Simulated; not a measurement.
Input and command of a plane-wave DFT calculation:

```yaml
crystal:
  lattice:
    - [7.4629124393, -1.9827046146, -0.3592390241]
    - [7.4696610946, 2.0068852951, -0.3201169259]
    - [-1.1151935371, 0.0626177713, 6.6327806088]
  atoms:
    - { symbol: Si, position: [0.0596995563, 0.0638144651, 0.9010703013] }
    - { symbol: Si, position: [0.9063918087, 0.9632239944, 0.1380194362] }
    - { symbol: Si, position: [0.5117944686, 0.6336501739, 0.6390528036] }
    - { symbol: Si, position: [0.5328227437, 0.3760668753, 0.3286291343] }
    - { symbol: Si, position: [0.2034031275, 0.2407973343, 0.078836388] }
    - { symbol: Si, position: [0.8214244089, 0.7460787367, 0.9490870762] }
    - { symbol: Si, position: [0.7223264698, 0.7104672383, 0.5954196827] }
    - { symbol: Si, position: [0.2421374166, 0.265901182, 0.3698851778] }
basis:
  ecutwfc: 420
kpoints:
  mp_grid: { grid: [10, 10, 6] }
hamiltonian:
  xc: pbe
scf:
  occupations: { method: gaussian, width: 0.03 }
output:
  forces: true
  stress: true
  eigenvalues: true
```

```bash
dft run input.yaml --threads 2 --pin off --max-ram 5120MiB --backend cpu --events-out ev --progress --plain --runs-dir out
```

Processor: Intel(R) Xeon(R) Processor @ 2.70GHz, 2 threads, on a host shared with other jobs.

How long does it run, and how much memory does it take?

About 79 s on 2 threads of Intel(R) Xeon(R) Processor @ 2.70GHz, with other jobs on the host, peak memory 1.4 GiB. It solves 24 bands at 304 k points (the mesh reduced by the symmetry that the task leaves, which can be less than the crystal's) with about 3829 plane waves, in 7 SCF iterations.
